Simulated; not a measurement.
Input and command of a plane-wave DFT calculation:

```yaml
crystal:
  lattice:
    - [0.0, 4.2356416903, 4.2356416903]
    - [4.2356416903, 0.0, 4.2356416903]
    - [4.2356416903, 4.2356416903, 0.0]
  atoms:
    - { symbol: Co, position: [0.5, 0.5, 0.5], spin: 2.46 }
    - { symbol: Co, position: [0.75, 0.75, 0.75], spin: 2.46 }
    - { symbol: Rh, position: [0.125, 0.125, 0.625] }
    - { symbol: Rh, position: [0.125, 0.125, 0.125] }
    - { symbol: Rh, position: [0.125, 0.625, 0.125] }
    - { symbol: Rh, position: [0.625, 0.125, 0.125] }
    - { symbol: O, position: [0.8838797461, 0.3483607617, 0.8838797461] }
    - { symbol: O, position: [0.8838797461, 0.8838797461, 0.8838797461] }
    - { symbol: O, position: [0.8838797461, 0.8838797461, 0.3483607617] }
    - { symbol: O, position: [0.3661202539, 0.3661202539, 0.9016392383] }
    - { symbol: O, position: [0.3661202539, 0.9016392383, 0.3661202539] }
    - { symbol: O, position: [0.3483607617, 0.8838797461, 0.8838797461] }
    - { symbol: O, position: [0.3661202539, 0.3661202539, 0.3661202539] }
    - { symbol: O, position: [0.9016392383, 0.3661202539, 0.3661202539] }
basis:
  ecutwfc: 420
kpoints:
  mp_grid: { grid: [8, 8, 8] }
hamiltonian:
  xc: pbe
scf:
  occupations: { method: gaussian, width: 0.02 }
output:
  forces: true
  stress: true
  eigenvalues: true
  populations: true
magnetization:
  spin_polarized: true
relax:
  adjacent_minimum: "off"
  f_tol: 0.01
  max_steps: 30
```

```bash
dft run input.yaml --threads 4 --pin off --max-ram 10240MiB --backend cpu --events-out ev --progress --plain --runs-dir out
```

Processor: Arm Neoverse V2, 4 threads, on a host shared with other jobs.

How long does it run, and how much memory does it take?

About 62 s on 4 threads of Arm Neoverse V2, on a shared host, peak memory 1.1 GiB. It solves 93 bands at 29 k points (the mesh reduced by the symmetry that the task leaves, which can be less than the crystal's) with about 2975 plane waves, in 33 SCF iterations over 4 ionic steps.
